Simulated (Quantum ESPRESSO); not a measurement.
A run of Quantum ESPRESSO 7.5 is set up as follows.

Contents of pw.in:

```
&CONTROL
  calculation = 'scf'
  prefix = 'pwscf'
  outdir = './tmp'
  pseudo_dir = './pseudo'
  tprnfor = .true.
  tstress = .true.
  disk_io = 'low'
/
&SYSTEM
  ibrav = 0
  nat = 4
  ntyp = 2
  ecutwfc = 84
  nbnd = 38
  occupations = 'smearing'
  smearing = 'fd'
  degauss = 0.00367493
/
&ELECTRONS
  conv_thr = 8d-10
  electron_maxstep = 120
  mixing_beta = 0.5
/
ATOMIC_SPECIES
As    74.9216 As.upf
Ga    69.7230 Ga.upf
CELL_PARAMETERS angstrom
   3.9935904432    0.0000000000    0.0000000000
  -1.9967952216    3.4585507761    0.0000000000
   0.0000000000    0.0000000000    6.5861091900
ATOMIC_POSITIONS crystal
As     0.6666666667    0.3333333333    0.8740159000
As     0.3333333333    0.6666666667    0.3740159000
Ga     0.6666666667    0.3333333333    0.4999841000
Ga     0.3333333333    0.6666666667    0.9999841000
K_POINTS automatic
8 8 4 0 0 0
```

The input nscf.in:

```
&CONTROL
  calculation = 'nscf'
  prefix = 'pwscf'
  outdir = './tmp'
  pseudo_dir = './pseudo'
  disk_io = 'low'
/
&SYSTEM
  ibrav = 0
  nat = 4
  ntyp = 2
  ecutwfc = 84
  nbnd = 30
  occupations = 'smearing'
  smearing = 'fd'
  degauss = 0.00367493
  nosym = .true.
  noinv = .true.
/
&ELECTRONS
  conv_thr = 1d-09
  electron_maxstep = 120
  mixing_beta = 0.5
  diago_full_acc = .true.
/
ATOMIC_SPECIES
As    74.9216 As.upf
Ga    69.7230 Ga.upf
CELL_PARAMETERS angstrom
   3.9935904432    0.0000000000    0.0000000000
  -1.9967952216    3.4585507761    0.0000000000
   0.0000000000    0.0000000000    6.5861091900
ATOMIC_POSITIONS crystal
As     0.6666666667    0.3333333333    0.8740159000
As     0.3333333333    0.6666666667    0.3740159000
Ga     0.6666666667    0.3333333333    0.4999841000
Ga     0.3333333333    0.6666666667    0.9999841000
K_POINTS crystal
50
  0.00000000   0.00000000   0.00000000 2.00000000e-02
  0.00000000   0.00000000   0.50000000 2.00000000e-02
  0.00000000   0.20000000   0.00000000 2.00000000e-02
  0.00000000   0.20000000   0.50000000 2.00000000e-02
  0.00000000   0.40000000   0.00000000 2.00000000e-02
  0.00000000   0.40000000   0.50000000 2.00000000e-02
  0.00000000   0.60000000   0.00000000 2.00000000e-02
  0.00000000   0.60000000   0.50000000 2.00000000e-02
  0.00000000   0.80000000   0.00000000 2.00000000e-02
  0.00000000   0.80000000   0.50000000 2.00000000e-02
  0.20000000   0.00000000   0.00000000 2.00000000e-02
  0.20000000   0.00000000   0.50000000 2.00000000e-02
  0.20000000   0.20000000   0.00000000 2.00000000e-02
  0.20000000   0.20000000   0.50000000 2.00000000e-02
  0.20000000   0.40000000   0.00000000 2.00000000e-02
  0.20000000   0.40000000   0.50000000 2.00000000e-02
  0.20000000   0.60000000   0.00000000 2.00000000e-02
  0.20000000   0.60000000   0.50000000 2.00000000e-02
  0.20000000   0.80000000   0.00000000 2.00000000e-02
  0.20000000   0.80000000   0.50000000 2.00000000e-02
  0.40000000   0.00000000   0.00000000 2.00000000e-02
  0.40000000   0.00000000   0.50000000 2.00000000e-02
  0.40000000   0.20000000   0.00000000 2.00000000e-02
  0.40000000   0.20000000   0.50000000 2.00000000e-02
  0.40000000   0.40000000   0.00000000 2.00000000e-02
  0.40000000   0.40000000   0.50000000 2.00000000e-02
  0.40000000   0.60000000   0.00000000 2.00000000e-02
  0.40000000   0.60000000   0.50000000 2.00000000e-02
  0.40000000   0.80000000   0.00000000 2.00000000e-02
  0.40000000   0.80000000   0.50000000 2.00000000e-02
  0.60000000   0.00000000   0.00000000 2.00000000e-02
  0.60000000   0.00000000   0.50000000 2.00000000e-02
  0.60000000   0.20000000   0.00000000 2.00000000e-02
  0.60000000   0.20000000   0.50000000 2.00000000e-02
  0.60000000   0.40000000   0.00000000 2.00000000e-02
  0.60000000   0.40000000   0.50000000 2.00000000e-02
  0.60000000   0.60000000   0.00000000 2.00000000e-02
  0.60000000   0.60000000   0.50000000 2.00000000e-02
  0.60000000   0.80000000   0.00000000 2.00000000e-02
  0.60000000   0.80000000   0.50000000 2.00000000e-02
  0.80000000   0.00000000   0.00000000 2.00000000e-02
  0.80000000   0.00000000   0.50000000 2.00000000e-02
  0.80000000   0.20000000   0.00000000 2.00000000e-02
  0.80000000   0.20000000   0.50000000 2.00000000e-02
  0.80000000   0.40000000   0.00000000 2.00000000e-02
  0.80000000   0.40000000   0.50000000 2.00000000e-02
  0.80000000   0.60000000   0.00000000 2.00000000e-02
  0.80000000   0.60000000   0.50000000 2.00000000e-02
  0.80000000   0.80000000   0.00000000 2.00000000e-02
  0.80000000   0.80000000   0.50000000 2.00000000e-02
```

pw2wan.in

```
&INPUTPP
  prefix = 'pwscf'
  outdir = './tmp'
  seedname = 'w'
  write_mmn = .true.
  write_amn = .true.
  scdm_proj = .true.
  scdm_entanglement = 'isolated'
/
```

Contents of bands.in:

```
&CONTROL
  calculation = 'bands'
  prefix = 'pwscf'
  outdir = './tmp'
  pseudo_dir = './pseudo'
  disk_io = 'low'
/
&SYSTEM
  ibrav = 0
  nat = 4
  ntyp = 2
  ecutwfc = 84
  nbnd = 30
  occupations = 'smearing'
  smearing = 'fd'
  degauss = 0.00367493
/
&ELECTRONS
  conv_thr = 1d-08
  electron_maxstep = 120
  mixing_beta = 0.5
  diago_full_acc = .true.
/
ATOMIC_SPECIES
As    74.9216 As.upf
Ga    69.7230 Ga.upf
CELL_PARAMETERS angstrom
   3.9935904432    0.0000000000    0.0000000000
  -1.9967952216    3.4585507761    0.0000000000
   0.0000000000    0.0000000000    6.5861091900
ATOMIC_POSITIONS crystal
As     0.6666666667    0.3333333333    0.8740159000
As     0.3333333333    0.6666666667    0.3740159000
Ga     0.6666666667    0.3333333333    0.4999841000
Ga     0.3333333333    0.6666666667    0.9999841000
K_POINTS crystal
87
  0.00000000   0.00000000   0.00000000 1
  0.04166700   0.00000000   0.00000000 1
  0.08333300   0.00000000   0.00000000 1
  0.12500000   0.00000000   0.00000000 1
  0.16666700   0.00000000   0.00000000 1
  0.20833300   0.00000000   0.00000000 1
  0.25000000   0.00000000   0.00000000 1
  0.29166700   0.00000000   0.00000000 1
  0.33333300   0.00000000   0.00000000 1
  0.37500000   0.00000000   0.00000000 1
  0.41666700   0.00000000   0.00000000 1
  0.45833300   0.00000000   0.00000000 1
  0.50000000   0.00000000   0.00000000 1
  0.47619000   0.04761900   0.00000000 1
  0.45238100   0.09523800   0.00000000 1
  0.42857100   0.14285700   0.00000000 1
  0.40476200   0.19047600   0.00000000 1
  0.38095200   0.23809500   0.00000000 1
  0.35714300   0.28571400   0.00000000 1
  0.33333300   0.33333300   0.00000000 1
  0.30952400   0.30952400   0.00000000 1
  0.28571400   0.28571400   0.00000000 1
  0.26190500   0.26190500   0.00000000 1
  0.23809500   0.23809500   0.00000000 1
  0.21428600   0.21428600   0.00000000 1
  0.19047600   0.19047600   0.00000000 1
  0.16666700   0.16666700   0.00000000 1
  0.14285700   0.14285700   0.00000000 1
  0.11904800   0.11904800   0.00000000 1
  0.09523800   0.09523800   0.00000000 1
  0.07142900   0.07142900   0.00000000 1
  0.04761900   0.04761900   0.00000000 1
  0.02381000   0.02381000   0.00000000 1
  0.00000000   0.00000000   0.00000000 1
  0.00000000   0.00000000   0.08333300 1
  0.00000000   0.00000000   0.16666700 1
  0.00000000   0.00000000   0.25000000 1
  0.00000000   0.00000000   0.33333300 1
  0.00000000   0.00000000   0.41666700 1
  0.00000000   0.00000000   0.50000000 1
  0.04166700   0.00000000   0.50000000 1
  0.08333300   0.00000000   0.50000000 1
  0.12500000   0.00000000   0.50000000 1
  0.16666700   0.00000000   0.50000000 1
  0.20833300   0.00000000   0.50000000 1
  0.25000000   0.00000000   0.50000000 1
  0.29166700   0.00000000   0.50000000 1
  0.33333300   0.00000000   0.50000000 1
  0.37500000   0.00000000   0.50000000 1
  0.41666700   0.00000000   0.50000000 1
  0.45833300   0.00000000   0.50000000 1
  0.50000000   0.00000000   0.50000000 1
  0.47619000   0.04761900   0.50000000 1
  0.45238100   0.09523800   0.50000000 1
  0.42857100   0.14285700   0.50000000 1
  0.40476200   0.19047600   0.50000000 1
  0.38095200   0.23809500   0.50000000 1
  0.35714300   0.28571400   0.50000000 1
  0.33333300   0.33333300   0.50000000 1
  0.30952400   0.30952400   0.50000000 1
  0.28571400   0.28571400   0.50000000 1
  0.26190500   0.26190500   0.50000000 1
  0.23809500   0.23809500   0.50000000 1
  0.21428600   0.21428600   0.50000000 1
  0.19047600   0.19047600   0.50000000 1
  0.16666700   0.16666700   0.50000000 1
  0.14285700   0.14285700   0.50000000 1
  0.11904800   0.11904800   0.50000000 1
  0.09523800   0.09523800   0.50000000 1
  0.07142900   0.07142900   0.50000000 1
  0.04761900   0.04761900   0.50000000 1
  0.02381000   0.02381000   0.50000000 1
  0.00000000   0.00000000   0.50000000 1
  0.50000000   0.00000000   0.50000000 1
  0.50000000   0.00000000   0.41666700 1
  0.50000000   0.00000000   0.33333300 1
  0.50000000   0.00000000   0.25000000 1
  0.50000000   0.00000000   0.16666700 1
  0.50000000   0.00000000   0.08333300 1
  0.50000000   0.00000000   0.00000000 1
  0.33333300   0.33333300   0.00000000 1
  0.33333300   0.33333300   0.08333300 1
  0.33333300   0.33333300   0.16666700 1
  0.33333300   0.33333300   0.25000000 1
  0.33333300   0.33333300   0.33333300 1
  0.33333300   0.33333300   0.41666700 1
  0.33333300   0.33333300   0.50000000 1
```

w.win

```
num_wann = 18
num_bands = 18
auto_projections = true
num_iter = 400
conv_tol = 1.0d-9
conv_window = 4
num_print_cycles = 40
fermi_energy = 9.0355
bands_plot = true
write_hr = true
mp_grid = 5 5 2
exclude_bands = 1-10,29-30
begin unit_cell_cart
ang
  3.9935904432   0.0000000000   0.0000000000
 -1.9967952216   3.4585507761   0.0000000000
  0.0000000000   0.0000000000   6.5861091900
end unit_cell_cart
begin atoms_frac
As   0.6666666667   0.3333333333   0.8740159000
As   0.3333333333   0.6666666667   0.3740159000
Ga   0.6666666667   0.3333333333   0.4999841000
Ga   0.3333333333   0.6666666667   0.9999841000
end atoms_frac
begin kpoint_path
G   0.0000000000   0.0000000000   0.0000000000  M   0.5000000000   0.0000000000   0.0000000000
M   0.5000000000   0.0000000000   0.0000000000  K   0.3333333333   0.3333333333   0.0000000000
K   0.3333333333   0.3333333333   0.0000000000  G   0.0000000000   0.0000000000   0.0000000000
G   0.0000000000   0.0000000000   0.0000000000  A   0.0000000000   0.0000000000   0.5000000000
A   0.0000000000   0.0000000000   0.5000000000  L   0.5000000000   0.0000000000   0.5000000000
L   0.5000000000   0.0000000000   0.5000000000  H   0.3333333333   0.3333333333   0.5000000000
H   0.3333333333   0.3333333333   0.5000000000  A   0.0000000000   0.0000000000   0.5000000000
L   0.5000000000   0.0000000000   0.5000000000  M   0.5000000000   0.0000000000   0.0000000000
K   0.3333333333   0.3333333333   0.0000000000  H   0.3333333333   0.3333333333   0.5000000000
end kpoint_path
bands_num_points = 12
begin kpoints
  0.00000000   0.00000000   0.00000000
  0.00000000   0.00000000   0.50000000
  0.00000000   0.20000000   0.00000000
  0.00000000   0.20000000   0.50000000
  0.00000000   0.40000000   0.00000000
  0.00000000   0.40000000   0.50000000
  0.00000000   0.60000000   0.00000000
  0.00000000   0.60000000   0.50000000
  0.00000000   0.80000000   0.00000000
  0.00000000   0.80000000   0.50000000
  0.20000000   0.00000000   0.00000000
  0.20000000   0.00000000   0.50000000
  0.20000000   0.20000000   0.00000000
  0.20000000   0.20000000   0.50000000
  0.20000000   0.40000000   0.00000000
  0.20000000   0.40000000   0.50000000
  0.20000000   0.60000000   0.00000000
  0.20000000   0.60000000   0.50000000
  0.20000000   0.80000000   0.00000000
  0.20000000   0.80000000   0.50000000
  0.40000000   0.00000000   0.00000000
  0.40000000   0.00000000   0.50000000
  0.40000000   0.20000000   0.00000000
  0.40000000   0.20000000   0.50000000
  0.40000000   0.40000000   0.00000000
  0.40000000   0.40000000   0.50000000
  0.40000000   0.60000000   0.00000000
  0.40000000   0.60000000   0.50000000
  0.40000000   0.80000000   0.00000000
  0.40000000   0.80000000   0.50000000
  0.60000000   0.00000000   0.00000000
  0.60000000   0.00000000   0.50000000
  0.60000000   0.20000000   0.00000000
  0.60000000   0.20000000   0.50000000
  0.60000000   0.40000000   0.00000000
  0.60000000   0.40000000   0.50000000
  0.60000000   0.60000000   0.00000000
  0.60000000   0.60000000   0.50000000
  0.60000000   0.80000000   0.00000000
  0.60000000   0.80000000   0.50000000
  0.80000000   0.00000000   0.00000000
  0.80000000   0.00000000   0.50000000
  0.80000000   0.20000000   0.00000000
  0.80000000   0.20000000   0.50000000
  0.80000000   0.40000000   0.00000000
  0.80000000   0.40000000   0.50000000
  0.80000000   0.60000000   0.00000000
  0.80000000   0.60000000   0.50000000
  0.80000000   0.80000000   0.00000000
  0.80000000   0.80000000   0.50000000
end kpoints
```

Potentials or basis: PseudoDojo 0.4.1 SR PBE standard.

Command:

```sh
$ OMP_NUM_THREADS=1 pw.x -in pw.in > pw.out
$ OMP_NUM_THREADS=1 pw.x -in nscf.in > nscf.out
$ wannier90.x -pp w
$ OMP_NUM_THREADS=1 pw2wannier90.x -in pw2wan.in > pw2wan.out
$ wannier90.x w
$ OMP_NUM_THREADS=1 pw.x -in bands.in > bands.out
```

Question: What does it give for the total Wannier spread?

Answer: 18.62 Å² over 18 functions.

Question: What does it give for the RMS miss of the Wannier bands?

Answer: 0.047 eV.

Question: Predict the pressure.

Answer: 2.8 GPa.

Wannier functions:
| function | nearest atom | distance (Å) | spread (Å²) | on-site energy from the reference level (eV) |
| --- | --- | --- | --- | --- |
| 1 | 3 Ga | 0.01 | 0.34 | -14.95 |
| 2 | 4 Ga | 0.02 | 0.34 | -14.95 |
| 3 | 4 Ga | 0.01 | 0.34 | -14.94 |
| 4 | 3 Ga | 0.02 | 0.34 | -14.93 |
| 5 | 4 Ga | 0.01 | 0.33 | -15.00 |
| 6 | 3 Ga | 0.00 | 0.32 | -15.05 |
| 7 | 3 Ga | 0.01 | 0.33 | -14.98 |
| 8 | 4 Ga | 0.01 | 0.33 | -15.00 |
| 9 | 4 Ga | 0.01 | 0.32 | -15.02 |
| 10 | 3 Ga | 0.01 | 0.33 | -15.00 |
| 11 | 2 As | 0.93 | 1.89 | -5.77 |
| 12 | 1 As | 0.93 | 1.89 | -5.77 |
| 13 | 2 As | 0.93 | 1.89 | -5.77 |
| 14 | 1 As | 0.93 | 1.89 | -5.77 |
| 15 | 2 As | 0.93 | 1.89 | -5.77 |
| 16 | 1 As | 0.93 | 1.89 | -5.77 |
| 17 | 1 As | 0.94 | 1.98 | -5.68 |
| 18 | 2 As | 0.94 | 1.98 | -5.68 |

Caveat: the Wannier minimisation didn't converge.

Run time: the Quantum ESPRESSO run behind this (4 atoms in its input) took 7.7 min of wall time on one thread of Arm Neoverse V2. The host was shared with other jobs, which can slow a run.
